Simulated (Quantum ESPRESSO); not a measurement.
**MnO under changes of volume**

One of the cells (10.999 Å³/atom); the others are scaled copies at fixed shape and fractional positions:

```
Mn O
1.0
     0.00000    2.22391    2.22391
     2.22391    0.00000    2.22391
     2.22391    2.22391    0.00000
Mn O
1 1
Direct
  0.00000 0.00000 0.00000
  0.50000 0.50000 0.50000
```

The cell is a database's computed one.

- Program: Quantum ESPRESSO 7.5
- Functional: PBE
- Potentials or basis: SSSP 1.3 efficiency PBE
- Cutoff: 884 eV
- Density cutoff: 10612 eV
- k mesh: 10 × 10 × 10
- Occupations: fermi-dirac, width 0.05 eV
- Spin: collinear spin, ferromagnetic start
- Starting moments: [4.0, 0.0] μB

| volume (Å³/atom) | energy over the lowest point (meV/atom) | pressure (GPa) | moment (μB per cell) |
| --- | --- | --- | --- |
| 10.339 | 16.34 | 6.7 | 4.60 |
| 10.559 | 8.43 | 4.4 | 4.68 |
| 10.779 | ? | ? | ? |
| 10.999 | 0.00 | -0.1 | 4.80 |
| 11.219 | 1.48 | -2.6 | 4.82 |
| 11.439 | 6.05 | -4.6 | 4.86 |
| 11.659 | 12.85 | -6.3 | 4.90 |

What does the run at 10.779 Å³/atom give?

Energy over the lowest point 2.70 meV/atom; pressure 2.5 GPa; moment 4.76 μB per cell.

Worked out: A Birch-Murnaghan fit of order 3 (a polynomial in V^(-2/3)) to the other rows has its minimum at 11.04 Å³/atom with B0 = V·E''(V) = 117 GPa (rough, since the energies scatter). It gives 2.69 meV/atom at 10.779 Å³/atom, against the run's 2.70, and -dE/dV = 2.8 GPa, against 2.5. A parabola through the other rows of the moment, of slope 0.258 μB per Å³/atom there, gives 4.74 μB, against the run's 4.76.

Energies are extrapolated to zero smearing.

Caveats: a cell with one magnetic atom can't hold antiferromagnetic order, which such compounds often take.

Time and hardware: 7 timed runs behind this (PBE single point; inputs of 2 atoms) needed 15 to 18 s of wall time each (median 17 s), on 2 MPI ranks of Intel Xeon 6975P-C (Granite Rapids). Launch command: `OMP_NUM_THREADS=1 mpirun -n 2 pw.x -nk 2 -in pw.in > pw.out`. The hosts were shared with other jobs, which can slow a run.
